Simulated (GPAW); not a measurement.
Runs of GPAW 26.7.0 on MgO2. It takes space group R-3m (No. 166, trigonal). The conventional cell has a = 3.210 Å, b = 3.210 Å, c = 10.482 Å, α = 90.00°, β = 90.00°, γ = 120.00°. Mg (site symmetry -3m) is surrounded by 6 O at 2.11 Å. O (site symmetry 3m) has 1 O at 1.49 Å as nearest neighbours. The cell comes from a database or a generator and needn't be the stable form of this composition.

```tsv
task	level	potentials or basis	cell	k mesh	cutoff (eV)	smearing	band path	band points	optimizer	fmax	max steps	gap on the mesh (eV)	pressure (GPa)	relaxed volume (Å³/atom)	largest force (eV/Å)
band structure	LDA	the program's PAW data sets (release 1.2.1) made for this functional, pw	as given	7 × 7 × 7	800	fermi-dirac 0.05 eV	GLB1,BZGX,QFP1Z,LP	80	-	-	-	(a)	-9.9	-	0.42
relaxation of cell and atoms	PBEsol+D4	PAW data sets generated in the run's folder for this functional, pw	relaxed	7 × 7 × 7	800	fermi-dirac 0.05 eV	-	-	BFGS	0.02 eV/Å	60	2.64	0.0	9.95	-
relaxation of cell and atoms	PBEsol+D3(BJ)	PAW data sets generated in the run's folder for this functional, pw	relaxed	7 × 7 × 7	800	fermi-dirac 0.05 eV	-	-	BFGS	0.02 eV/Å	60	2.67	0.0	9.86	-
band structure	PBEsol	PAW data sets generated in the run's folder for this functional, pw	as given	7 × 7 × 7	800	fermi-dirac 0.05 eV	GLB1,BZGX,QFP1Z,LP	80	-	-	-	(b)	-4.5	-	0.33
relaxation of cell and atoms	PBEsol+D3(BJ)+ATM	PAW data sets generated in the run's folder for this functional, pw	relaxed	7 × 7 × 7	800	fermi-dirac 0.05 eV	-	-	BFGS	0.02 eV/Å	60	2.66	0.0	9.89	-
single point	PBEsol	PAW data sets generated in the run's folder for this functional, pw	as given	10 × 10 × 10	800	fermi-dirac 0.05 eV	-	-	-	-	-	2.26	-4.5	-	0.33
relaxation of cell and atoms	PBEsol	PAW data sets generated in the run's folder for this functional, pw	relaxed	7 × 7 × 7	800	fermi-dirac 0.05 eV	-	-	BFGS	0.02 eV/Å	60	2.61	0.0	10.05	-
dielectric tensor	LDA	the program's PAW data sets (release 1.2.1) made for this functional, pw	as given	8 × 8 × 8	600	fermi-dirac 0.001 eV	-	-	-	-	-	2.20	-	-	-
```

Alike in all rows: no spin polarisation.

Question: Fill in the values left out.

Answer: (a) 2.32; (b) 2.37.

Caveats: an odd mesh through Γ misses points on the zone boundary, where band edges often lie (some runs); the real-space grid changes only in steps as the cell moves (some runs); the mesh misses the band edges, which the band path finds closer together (some runs); the long-wavelength limit can be off by a per cent or two (some runs).

Not every run made on this cell is shown here.

Cost: 8 timed runs behind this (inputs of 3 atoms) needed 67 s to 27 min of wall time each (median 5.9 min), on one thread of various AMD EPYC and Arm Neoverse processors. Of these: PBEsol band structure, 67 s; LDA band structure, 72 s; PBEsol single point, 82 s; PBEsol cell relaxation, 5.9 min; PBEsol+D3(BJ) cell relaxation, 6 min; PBEsol+D4 cell relaxation, 6.3 min. Each time covers all that its run computed. The hosts were shared, so the times are rough.
